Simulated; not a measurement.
**Point defect: N on a P site in Ga2AsP**

Level of theory: DFT PBE, scalar-relativistic, plane waves, PAW. Run with 420 eV cutoff, 2×2×2 k-mesh, shifted by half a step, Gaussian smearing of 0.01 eV, no spin polarisation.

Host crystal, relaxed:

```
CELL_PARAMETERS angstrom
1.98816 1.14787 6.49807
-1.98816 1.14787 6.49807
0.00000 -2.29573 6.49807
ATOMIC_POSITIONS crystal
Ga 0.99746 0.99746 0.99746
Ga 0.50264 0.50264 0.50264
P 0.62505 0.62505 0.62505
As 0.12485 0.12485 0.12485
```

Supercell of 28 atoms, rows in host cell vectors: 0 2 -1; -1 0 2; 2 -1 0. Atoms relax at the host's cell from a start displaced at random by 0.05 Å near the defect, so other minima may exist. The cell is small, so energies carry finite-size errors of tenths of an eV. The host's Kohn–Sham gap is 0.73 eV. Atoms are taken from and returned to the elements' standard states.

Defect: N on a P site set at (0.625, 0.625, 0.625) of the host cell. Before relaxation its nearest neighbours are 1 Ga at 2.39 Å, 3 Ga at 2.42 Å.

```json
{"charge": "0", "E_f at the valence band top (eV)": "1.52", "moment (μB)": "0.00", "largest move (Å)": "0.31", "atoms near the site": "1 Ga at 2.07 Å, 3 Ga at 2.12 Å"}
```

Cost: 2 runs of about 14 core-minutes in all, on Arm Neoverse V2 (shared hosts).